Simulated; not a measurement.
## LaSb: the change of pressure with volume per atom

All results are calculated. Periodic Kohn-Sham DFT of a crystal at fixed atoms; pressure and stress are positive in compression; the energy is the free energy less that of spherical unpolarised free atoms; site moments are those in the method's own spheres, positive along +z.

Cell of the first row (space group Fm-3m, No. 225):
```
CELL_PARAMETERS angstrom
0.00000 3.17930 3.17930
3.17930 0.00000 3.17930
3.17930 3.17930 0.00000
ATOMIC_POSITIONS crystal
La 0.00000 0.00000 0.00000
Sb 0.50000 0.50000 0.50000
```

Settings of every row: method frozen-core PAW; functional PBE; relativity scalar; k mesh 10x10x10; filling fermi-dirac; smearing width 0.05 eV; wave cutoff 420 eV; paw set soft_2.

Atom start moment: 0 on all atoms.

Limits: no spin-orbit coupling on heavy atoms.

```
row  volume per atom (Å³)  pressure (GPa)
  1                32.137           5.521
  2                33.487           2.721
  3                 34.17           1.499
  4                34.853           0.392
  5                 36.22               ?
```

Question: what pressure should row 5 give?

Worked fit of pressure. Take u = (V_r/V)^(2/3) − 1 with V_r = 33.829 Å³ an atom, which is twice the finite (Eulerian) strain; such expansions in the strain, on which the Birch-Murnaghan equation of state is built, carry the rest volume and the bulk modulus. The shown rows have u = 0.0348, 0.0068, -0.00666, -0.01968. Least squares give pressure = 2.0936 + 90.802 × u + 220.84 × u² GPa; a straight line predicts inner rows, each left out in turn, worse (root mean square 0.1 against 0.00072 GPa). All shown rows lie on it to the printed digit. The withheld row has u = -0.04451, so the fit gives 2.0936 + 90.802 × (-0.04451) + 220.84 × (-0.04451)² = -1.510 GPa.

The calculation gave -1.513 GPa. The fit lies 0.003 GPa (0.043 % of the column's range) above it; its largest miss of a shown row is 0.000 GPa. This row lies beyond the range of the fit.

Timing: 5 timed runs behind this (inputs of 2 atoms) needed 7.6 to 23 s of wall time each (median 8.4 s), on one thread (processor not recorded). The program was a development build.
